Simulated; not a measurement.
All numbers below come from an electronic-structure code, DFT PBE, scalar-relativistic, plane waves, PAW. All cells share a 420 eV cutoff and Γ-centred k meshes spaced at most 0.3 Å⁻¹ (0.19 for metals, 2π included).

Temperature and zero-point effects are left out. The comparison covers the computed candidates alone. The k mesh leaves about 4 meV/atom of noise in metals. Weakly bound directions are ill-defined at this level, which has no dispersion term (SnS2 P-3m1). No run is spin-polarised.

6 distinct structures were compared, and only named types are asked about.

Task: Which is lower for SnS2, the cubic Laves (C15) or the cadmium iodide structure, and by how much?

Result: The cadmium iodide structure, by 978 meV/atom. It takes 27.5 Å³/atom against 20.4.

Cost: 12 of the runs behind this (PBE cell relaxation) took 2.4 s to 2.1 min of wall time each (median 46 s), on 1 to 4 threads of various AMD EPYC, Arm Neoverse and Intel Xeon processors (where recorded). Some shared hosts; development build.
